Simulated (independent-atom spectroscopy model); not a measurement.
Calculated for a thin film: kinematic factor at the mean atomic weight, Rutherford cross section in the laboratory frame with L'Ecuyer screening, area = atoms × cross section. Energy loss, isotope splitting and nuclear resonances are left out, resolution is ideal, and atoms about as light as the ion give no peak. Conditions: 2 MeV ⁴He ions, scattering angle 170°.

Q: Which composition gives this spectrum?

```
energy (keV)  relative intensity
        1105                0.90
        1844               100.0
```

In this model the signal per atom, relative to the largest, is 0.0270 for the peak at 1105, 1.00 for the peak at 1844.

A. Al₃Pt₅
B. AlPt₃
C. Al₂Pt
D. AlPt₂

A: B. Assignments: 1105 Al, 1844 Pt. Intensity over signal per atom gives Al 0.90/0.0270 ≈ 33, Pt 100.0/1.00 ≈ 100, in the ratio 1 : 3.
